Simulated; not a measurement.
## Cu3Pd under changes of volume

One of the cells (12.503 Å³/atom); the others are scaled copies at fixed shape and fractional positions:

```
CELL_PARAMETERS angstrom
3.69700 0.00000 0.00000
0.00000 3.69700 0.00000
0.00000 0.00000 3.65900
ATOMIC_POSITIONS crystal
Pd 0.00000 0.00000 0.00000
Cu 0.50000 0.50000 0.00000
Cu 0.50000 0.00000 0.50000
Cu 0.00000 0.50000 0.50000
```

```yaml
Program: an electronic-structure code
Functional: r2SCAN
Potentials_or_basis: built-in PAW
Cutoff: "500 eV (not typed: the program's choice for these potentials)"
k_mesh: 7 × 7 × 7
Occupations: fermi-dirac, width 0.05 eV
Spin: no spin polarisation
```

```csv
volume (Å³/atom),energy over the lowest point (meV/atom),pressure (GPa)
11.752,19.03,10.3
12.003,?,?
12.253,0.39,2.0
12.503,0.00,-1.4
12.753,4.66,-4.4
13.003,13.75,-7.1
13.253,26.76,-9.5
```

Problem. What does the run at 12.003 Å³/atom give?

Solution. Energy over the lowest point 6.48 meV/atom; pressure 5.9 GPa.

Worked out: A Birch-Murnaghan fit of order 3 (a polynomial in V^(-2/3)) to the other rows has its minimum at 12.39 Å³/atom with B0 = V·E''(V) = 168 GPa and B' = 5.1 at fixed shape and positions, which overstates the stiffness. It gives 6.45 meV/atom at 12.003 Å³/atom, against the run's 6.48, and -dE/dV = 5.9 GPa, against 5.9.

Energies are extrapolated to zero smearing.

Caveats: the PAW data sets come from PBE, with cores solved anew for the run's functional, which leaves a small shift of forces and pressure.

Cost: 7 timed runs behind this (r2SCAN single point; inputs of 4 atoms) took 8.3 to 11 s of wall time each (median 10 s), on 2 threads of Arm Neoverse V1. Launch command: `dft run input.yaml --threads 2 --pin off --max-ram 5632MiB --backend cpu --events-out ev --progress --plain --runs-dir out`. The hosts were shared, so the times are rough. The program was a development build.
